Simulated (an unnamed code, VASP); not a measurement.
# Cross-check of Na27Cl28 (start site: Cl_i (8-fold void)) between VASP and the unnamed code, part 2 of 2

Wanted: the spread between two codes on one cell, functional and k mesh. Of the first pair: The structure shown is the start of the unnamed-code relaxation below; VASP solves that cell, so the two are compared at the walk's first step.

VASP 6.6.1 and the unnamed code.

So far. Step 3 (VASP: single point, HSE06, start cell, pair 1): The run ends at a pressure of 3.06 GPa, with forces up to 0.021 eV/Å.

## (6) VASP: single point, HSE06, relaxed atoms in a fixed cell, pair 2

Level of this step: HSE06; plane waves and PAW (Na_pv, Cl) (VASP).

The same cell, functional and mesh now go to VASP, with its own data sets.

The run reads the wave functions of an earlier VASP run, which isn't shown here.

Input file INCAR:

```
SYSTEM = Na27Cl28
PREC = Accurate
ENCUT = 400
EDIFF = 1E-06
NELM = 100
ISMEAR = 0
SIGMA = 0.01
LREAL = Auto
ALGO = Normal
LHFCALC = .TRUE.
AEXX = 0.25
GGA = PE
HFSCREEN = 0.208
LASPH = .TRUE.
NELECT = 386
NBANDS = 231
PRECFOCK = Fast
LORBIT = 11
LWAVE = .FALSE.
LCHARG = .FALSE.
ISIF = 2
```

Input file POSCAR:

```
Na27Cl28
1.0
    0.0000000000      8.4028818900      8.4028818900
    8.4028818900      0.0000000000      8.4028818900
    8.4028818900      8.4028818900      0.0000000000
Na Cl
27 28
Direct
    0.9948446401      0.9960386289      0.0022581275
    0.9948365018      0.9959864777      0.3400495442
    0.9992635357      0.0002486999      0.6669303413
    0.9901234858      0.3363506403      0.0028691217
    0.9953143119      0.3352083014      0.3395719849
    0.9949199852      0.3356927818      0.6625737801
    0.9950521774      0.6733482005      0.0019450579
    0.0015779394      0.6660505139      0.3325988474
    0.9948769772      0.6734752047      0.6625774935
    0.3348838722      0.9919691758      0.0033556278
    0.3343499363      0.9962199640      0.3398364514
    0.3344635976      0.9961891862      0.6627549095
    0.3356429933      0.3367065493      0.0028378308
    0.3311862777      0.3324328565      0.3346224115
    0.3353599289      0.3369816438      0.6576404287
    0.3312126418      0.6682713379      0.9988732746
    0.3312179918      0.6684022369      0.3346262331
    0.3343929737      0.6735304090      0.6625888985
    0.6721655291      0.9962491289      0.0019048995
    0.6648578582      0.0028084856      0.3326215301
    0.6720946884      0.9962068110      0.6627213854
    0.6669668038      0.3324372151      0.9988453271
    0.6671244106      0.3323914123      0.3347327782
    0.6722487007      0.3354525898      0.6627033612
    0.6670061642      0.6683776155      0.9988647490
    0.6650390864      0.6660909171      0.3325701305
    0.6649061880      0.6662179959      0.6692636870
    0.1460952684      0.1466244646      0.2261512161
    0.1677855229      0.1689811449      0.4981037739
    0.1456257230      0.1470000847      0.8137174933
    0.1649214825      0.5020287430      0.1685753226
    0.1648714387      0.5023312744      0.4972363911
    0.1458952089      0.5602229891      0.8132843330
    0.1647966157      0.8308057967      0.1687353169
    0.1678354748      0.8317474858      0.4981061262
    0.1678480789      0.8317272973      0.8355354674
    0.5009834592      0.1660251190      0.1685594529
    0.5010114318      0.1661007786      0.4973107433
    0.5585535836      0.1471660023      0.8136046423
    0.4991196121      0.5003124553      0.1668573061
    0.5010438204      0.5021588893      0.4973689254
    0.5010096447      0.5023025102      0.8324106857
    0.5009423776      0.8310536820      0.1685752428
    0.5044229103      0.8319339429      0.4983367883
    0.5009489339      0.8309656370      0.8326904891
    0.8295293663      0.1660201087      0.1688129991
    0.8306077408      0.1688981746      0.4982597073
    0.8304926866      0.1689688510      0.8354639050
    0.8298990831      0.5020398697      0.1684370390
    0.8307440947      0.5055672328      0.4982513696
    0.8295715539      0.5023034339      0.8324673969
    0.8306070293      0.8318267066      0.1720932951
    0.8305295146      0.8319070207      0.4983284706
    0.8304549144      0.8318193157      0.8354022560
    0.2489638804      0.2509368198      0.9164923491
```

Input file KPOINTS:

```
Automatic mesh
0
Gamma
1 1 1
0 0 0
```

Potentials, in the order of the species: Na_pv and Cl (PBE family, release 64).

Command:

```bash
$ export OMP_NUM_THREADS=3
$ mpirun -np 1 vasp_gam
```

What it wrote:

```text
[... set-up lines as in an earlier step ...]
 entering main loop
       N       E                     dE             d eps       ncg     rms          rms(c)
DAV:   1    -0.211517678622E+03   -0.21152E+03   -0.44009E+00   508   0.526E+00    0.257E+00
DAV:   2    -0.211562309971E+03   -0.44631E-01   -0.41740E-01   564   0.258E+00    0.148E+00
DAV:   3    -0.211558252618E+03    0.40574E-02   -0.22106E-02   636   0.625E-01    0.856E-01
DAV:   4    -0.211557115042E+03    0.11376E-02   -0.31930E-03   540   0.197E-01    0.528E-01
DAV:   5    -0.211557014920E+03    0.10012E-03   -0.73572E-04   532   0.782E-02    0.324E-01
DAV:   6    -0.211557030339E+03   -0.15419E-04   -0.14261E-04   548   0.347E-02    0.195E-01
DAV:   7    -0.211557039563E+03   -0.92238E-05   -0.32622E-05   540   0.179E-02    0.113E-01
DAV:   8    -0.211557042770E+03   -0.32070E-05   -0.13389E-05   484   0.111E-02    0.658E-02
DAV:   9    -0.211557043017E+03   -0.24700E-06   -0.68148E-06   436   0.771E-03
   1 F= -.21155704E+03 E0= -.21155704E+03  d E =-.450200E-36
```

Hardware: 1 × NVIDIA H100 80GB HBM3 (shared with other runs) with 1 MPI rank × 3 threads of AMD EPYC 7R13 (Zen 3), shared host.

OUTCAR, selected parts (step 6):

```text
  Total       22.5425438     22.6585704     22.7091867      0.0646065      0.0750266      0.0941464
  in kB       30.4367819     30.5934401     30.6617819      0.0872312      0.1013004      0.1271158
  external PRESSURE =      30.5640013 kB  Pullay stress =       0.0000000 kB

 POSITION                                       TOTAL-FORCE (eV/Angst)
 -----------------------------------------------------------------------------------
      8.38857      8.37854     16.72916         0.001523      0.001124     -0.002191
     11.22655     11.21689     16.72865        -0.001108     -0.001662     -0.001523
      5.60623     14.00083      8.39878        -0.000688     -0.000548     -0.000469
      2.85042      8.34400     11.14621         0.004820     -0.001454     -0.000887
      5.67010     11.21689     11.18022         0.004283     -0.003736      0.000845
      8.38832     13.92772     11.18098         0.000907     -0.001510      0.001581
      5.67441      8.37765     14.01937         0.000822      0.000092     -0.001900
      8.39153      2.80805      5.61000         0.002250     -0.002738     -0.001030
     11.22669     13.92739     14.01897        -0.000281     -0.002576     -0.000270
      8.36360      2.84219     11.14939        -0.004021      0.003430     -0.001448
     11.22672      5.66511     11.18062        -0.002904      0.001412      0.000860
     13.93991      8.37951     11.18132        -0.002358      0.000504      0.001577
      2.85315      2.84421      5.64967         0.002097      0.002679      0.002690
      5.60519      5.59471      5.57631         0.000755      0.002574      0.000832
[...]
-----------------------------------------------------------------------------------
    total drift:                               -0.000984     -0.004692      0.003087

  FREE ENERGIE OF THE ION-ELECTRON SYSTEM (eV)
  ---------------------------------------------------
  free  energy   TOTEN  =      -211.5570430171 eV

  energy  without entropy=     -211.5570430171  energy(sigma->0) =     -211.55704302

[... 1 part as in an earlier step ...]

[... 2 further parts left out ...]
[key lines of the parts left out:]
E-fermi :   0.1998
```

The run ends at a pressure of 3.06 GPa, with forces up to 0.021 eV/Å.

## (7) Side by side

Both answers:

```csv
quantity,unnamed code,VASP,difference
gap on the k mesh (eV),4.999,4.995,+0.004
```

The largest component of a force difference here is 10 meV/Å. A gap on the mesh is an upper bound, since the band edges may lie between its points. The cell carries a charge of -1 e against a uniform background, so its pressure also hangs on how the neutralising background is counted, and in a defect's cell a gap may be the spacing between its levels.

## (8) Summary of results

* r.m.s. force difference (single point, HSE06, start cell, pair 1): 3.9 meV/Å
* difference in gap on the k mesh (single point, HSE06, relaxed atoms in a fixed cell, pair 2): 0.0036 eV

In words: The r.m.s. force difference is 3.9 meV/Å (single point, HSE06, start cell, pair 1), within the 12 meV/Å picked in this series as the mark of a large difference. The data sets hold unlike numbers of valence electrons (440 in the unnamed code and 386 in VASP), so part of the differences may come from the potentials. How closely two codes agree says nothing of how well the functional describes the real material.

[Lines on the potential files, build, host, timing and source positions are cut from VASP's logs without a mark.]

[Logs are printed without paths, hosts, clocks, repeated set-up lines and the standing remarks that a program may print on its own settings, such as how far it seeks lower states.]

[Hosts, paths, dates, database ids (printed as entryN), source tags and the programs' standing remarks are cut or masked in the printed files.]

[VASP runs that did not converge can be left out without a line of their own.]
